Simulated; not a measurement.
Mn2B:

```
Mn B
1.0
    -2.57400    2.57400    2.10400
     2.57400   -2.57400    2.10400
     2.57400    2.57400   -2.10400
Mn B
4 2
Direct
  0.83700 0.66300 0.50000
  0.33700 0.83700 0.17400
  0.16300 0.33700 0.50000
  0.66300 0.16300 0.82600
  0.75000 0.75000 0.00000
  0.25000 0.25000 0.00000
```

Base run:

| Item | Value |
| --- | --- |
| Program | unnamed code |
| Functional | PBEsol |
| Potentials or basis | built-in PAW |
| Cutoff | 420 eV (not typed: the program's choice for these potentials) |
| k mesh | 7 × 7 × 7 |
| Occupations | fermi-dirac, width 0.05 eV |
| Spin | collinear spin, ferromagnetic start |
| Starting moments | [2.0, 2.0, 2.0, 2.0, 0.0, 0.0] μB |
| Fixed moment | 8 μB |

Its results: pressure -4.3 GPa; site moments Mn +1.92; B -0.10 μB; largest force 0.206 eV/Å.

**Question.** After a change of settings the same cell gave: pressure 113.7 GPa; site moments Mn +3.88; B +0.48 μB; largest force 0.799 eV/Å. Which change was it?
A. fixed moment from 8 μB to 16 μB; moments at the start from [2.0, 2.0, 2.0, 2.0, 0.0, 0.0] to [4.0, 4.0, 4.0, 4.0, 0.0, 0.0]
B. fixed moment from 8 μB to 12 μB; moments at the start from [2.0, 2.0, 2.0, 2.0, 0.0, 0.0] to [3.0, 3.0, 3.0, 3.0, 0.0, 0.0]
C. fixed moment from 8 μB to 20 μB; moments at the start from [2.0, 2.0, 2.0, 2.0, 0.0, 0.0] to [5.0, 5.0, 5.0, 5.0, 0.0, 0.0]
D. fixed moment from 8 μB to 4 μB; moments at the start from [2.0, 2.0, 2.0, 2.0, 0.0, 0.0] to [1.0, 1.0, 1.0, 1.0, 0.0, 0.0]

**Answer.** C.

Caveats: the total moment is fixed, so each spin has its own Fermi level; the PAW data sets come from PBE, with cores solved anew for the run's functional, which leaves a small shift of forces and pressure; the thresholds are loose for stress; the pressure on the cell as given is tens of GPa (some runs).

Run times: 7 timed runs behind this (PBEsol single point; inputs of 6 atoms) took 8.1 to 15 s of wall time each (median 9.4 s), on 2 threads of Intel Xeon Platinum 8488C (Sapphire Rapids). Launch command: `dft run input.yaml --threads 2 --pin off --max-ram 5632MiB --backend cpu --events-out ev --progress --plain --runs-dir out`. The hosts were shared, so the times are rough. The program was a development build.
